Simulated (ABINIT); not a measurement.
The system is LiHF2.

```
CELL_PARAMETERS angstrom
1.46698 0.84696 4.36669
-1.46698 0.84696 4.36669
0.00000 -1.69393 4.36669
ATOMIC_POSITIONS crystal
F 0.58670 0.58670 0.58670
F 0.41330 0.41330 0.41330
Li 0.00000 0.00000 0.00000
H 0.50000 0.50000 0.50000
```

The cell comes from a database or a generator and needn't be the stable form of this composition.

* Program: ABINIT 10.8.3 (patched build)
* Task: single point
* Functional: PBE
* Potentials or basis: JTH PAW PBE v2.0
* Cutoff: 680 eV
* k mesh: 11 × 11 × 11
* Occupations: fermi-dirac, width 0.05 eV
* Spin: no spin polarisation

On this cell: pressure 4.2 GPa; largest force 0.090 eV/Å; band gap on the k mesh 8.44 eV, indirect (least direct gap 8.63 eV).

The same run follows on a disturbed copy (atoms moved at random, drawn with an rms of 0.05 Å):

```
F Li H
1.0
     1.46698    0.84696    4.36669
    -1.46698    0.84696    4.36669
     0.00000   -1.69393    4.36669
F Li H
2 1 1
Direct
  0.55594 0.61184 0.59409
  0.41258 0.41601 0.40779
  0.99592 0.99735 0.00206
  0.50737 0.48551 0.50743
```

Question: What does the disturbed cell give?

Answer: The energy moves by +6.0 meV/atom; pressure 3.3 GPa; largest force 0.486 eV/Å; band gap on the k mesh 8.31 eV, indirect (least direct gap 8.48 eV).

Forces on the atoms (eV/Å):
```
F    0.333  0.009 -0.354
F    0.147 -0.073  0.364
Li  -0.118 -0.008  0.109
H   -0.362  0.072 -0.120
```

Stress tensor (GPa, compression positive):
```
 3.89  0.16 -0.82
 0.16  3.92 -0.34
-0.82 -0.34  2.10
```

Caveats: an odd mesh through Γ misses points on the zone boundary, where band edges often lie; the atomic spheres overlap.

Of two timed runs behind this (PBE single point; inputs of 4 atoms), the shorter took 2.4 min of wall time and the longer 11 min, on one thread of Arm Neoverse V1. Launch command: `abinit run.abi > log 2>&1`. The hosts were shared, so the times are rough.
